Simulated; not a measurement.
Mo2N:

```
Mo N
1.0
    -2.10000    2.10000    4.00000
     2.10000   -2.10000    4.00000
     2.10000    2.10000   -4.00000
Mo N
4 2
Direct
  0.74200 0.74200 0.00000
  0.49200 0.99200 0.50000
  0.00800 0.50800 0.50000
  0.25800 0.25800 0.00000
  0.75000 0.25000 0.50000
  0.00000 0.00000 0.00000
```

```yaml
Program: an electronic-structure code
Task: single point
Functional: PBE
Potentials_or_basis: all-electron LAPW, scalar-relativistic
Cutoff: 363 eV (chosen from the basis error)
Basis_error_allowed: 0.001 eV/atom
k_mesh: 9 × 9 × 9
Occupations: fermi-dirac, width 0.05 eV
Spin: no spin polarisation
```

On this cell: pressure 10.6 GPa; largest force 0.382 eV/Å; band gap on the k mesh none (metal or under the smearing width).

The same run follows on a disturbed copy (atoms moved at random, drawn with an rms of 0.05 Å):

```
Mo N
1.0
    -2.10000    2.10000    4.00000
     2.10000   -2.10000    4.00000
     2.10000    2.10000   -4.00000
Mo N
4 2
Direct
  0.74375 0.75614 0.01330
  0.49020 0.98658 0.49796
  0.02428 0.51316 0.51150
  0.26517 0.25246 0.00806
  0.73745 0.23827 0.47693
  0.00589 0.98825 0.99566
```

Task: What does the disturbed cell give?

Result: The energy (extrapolated to zero smearing) moves by +22.1 meV/atom; pressure 12.0 GPa; largest force 1.611 eV/Å; band gap on the k mesh none (metal or under the smearing width).

Forces on the atoms (eV/Å):
```
Mo  -1.461  0.097 -0.672
Mo   0.284  0.392 -0.015
Mo  -0.294 -0.087 -0.293
Mo   0.181 -1.063  0.766
N    0.934  0.922  0.249
N    0.356 -0.261 -0.036
```

Stress tensor (GPa, compression positive):
```
13.14 -0.33 -0.86
-0.33 12.62  0.95
-0.86  0.95 10.30
```

Run times: of two timed runs behind this (PBE single point; inputs of 6 atoms), the shorter took 70 s of wall time and the longer 13 min, on 4 threads of AMD EPYC 7R43 (Zen 3). Launch command: `dft run input.yaml --threads 4 --pin off --max-ram 12288MiB --backend cpu --events-out ev --progress --plain --runs-dir out`. The hosts were shared, and the program was a development build.
